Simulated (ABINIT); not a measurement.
The system is YN.

```
Y N
1.0
     0.00000    2.64799    2.64799
     2.64799    0.00000    2.64799
     2.64799    2.64799    0.00000
Y N
1 1
Direct
  0.00000 0.00000 0.00000
  0.25000 0.25000 0.25000
```

The cell comes from a database or a generator and needn't be the stable form of this composition.

Base run:

```yaml
Program: ABINIT 10.8.3 (patched build)
Functional: PBE
Potentials_or_basis: JTH PAW PBE v2.0
Cutoff: 707 eV
k_mesh: 9 × 9 × 9
Occupations: fermi-dirac, width 0.05 eV
Spin: no spin polarisation
```

Its results: band gap on the k mesh 2.10 eV, indirect (least direct gap 2.32 eV); pressure -1.1 GPa.

The run is repeated on the same cell with these changes: functional from PBE to LDA; potentials or basis from JTH PAW PBE v2.0 to JTH PAW LDA v2.0. What comes out?

Band gap on the k mesh 2.01 eV, indirect (least direct gap 2.22 eV); pressure -7.2 GPa.

A k mesh can miss the band edges.

Wall time of the runs with 2 atoms in the input: LDA band structure, 31 s; PBE band structure, 32 s. They ran on one thread of AMD EPYC 9R45 (Zen 5). Launch command: `abinit run.abi > log 2>&1`. Each time covers all that its run computed. The hosts were shared with other jobs, which can slow a run.
